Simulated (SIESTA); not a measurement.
Ta2O5:

```
CELL_PARAMETERS angstrom
3.84141 0.00000 0.00000
0.00000 3.86272 0.00000
-1.81894 0.00000 6.52896
ATOMIC_POSITIONS crystal
Ta 0.35047 0.00000 0.20869
Ta 0.64953 0.00000 0.79131
O 0.50000 0.00000 0.50000
O 0.81024 0.00000 0.12938
O 0.18976 0.00000 0.87062
O 0.33788 0.50000 0.20167
O 0.66212 0.50000 0.79833
```

The cell comes from a database or a generator and needn't be the stable form of this composition.

| Quantity | Value |
| --- | --- |
| Program | SIESTA 5.4.2 |
| Task | single point |
| Functional | PBEsol |
| Potentials or basis | PseudoDojo 0.4 standard (PBEsol files) |
| Basis | DZP (energy shift 0.003 Ry; two zetas on semicore shells) |
| Grid cutoff | 800 Ry |
| Energy shift | 0.003 Ry |
| k mesh | 7 × 7 × 4 |
| Occupations | fermi-dirac, width 0.05 eV |
| Spin | no spin polarisation |

On this cell: pressure 2.5 GPa; largest force 0.080 eV/Å; band gap on the k mesh 1.95 eV, indirect (least direct gap 2.50 eV).

The same run follows on a disturbed copy (atoms moved at random, drawn with an rms of 0.05 Å):

```
Ta O
1.0
     3.84141    0.00000    0.00000
     0.00000    3.86272    0.00000
    -1.81894    0.00000    6.52896
Ta O
2 5
Direct
  0.34122 0.00580 0.20957
  0.63727 0.00938 0.79597
  0.48747 0.99791 0.50091
  0.81178 0.01390 0.12780
  0.17996 0.00358 0.87062
  0.32863 0.49666 0.19840
  0.64543 0.50092 0.79379
```

Q: What does the disturbed cell give?

A: The energy moves by +7.1 meV/atom; pressure 2.8 GPa; largest force 0.992 eV/Å; band gap on the k mesh 1.97 eV, indirect (least direct gap 2.52 eV).

Forces on the atoms (eV/Å):
```
Ta   0.432 -0.164  0.583
Ta   0.189 -0.030 -0.720
O    0.019 -0.017 -0.135
O   -0.924 -0.355  0.067
O   -0.024 -0.149  0.139
O    0.212  0.527 -0.039
O    0.090  0.186  0.104
```

Stress tensor (GPa, compression positive):
```
 3.85  0.06 -0.59
 0.06  3.31 -0.12
-0.59 -0.12  1.21
```

Caveats: short orbitals over semicore shells can move pressures by several GPa; spin-orbit coupling is left out, which moves the levels of the heavy elements; an odd mesh through Γ misses points on the zone boundary, where band edges often lie; the basis of atomic orbitals isn't converged, which shifts pressures, moduli and gaps.

Time and hardware: of two timed runs behind this (PBEsol single point; inputs of 7 atoms), the shorter needed 2.2 min of wall time and the longer 2.5 min, on one thread of Intel Xeon Platinum 8259CL (Skylake/Cascade Lake). Launch command: `siesta < Ta2O5.fdf > Ta2O5.out 2>&1`. The hosts were shared with other jobs.
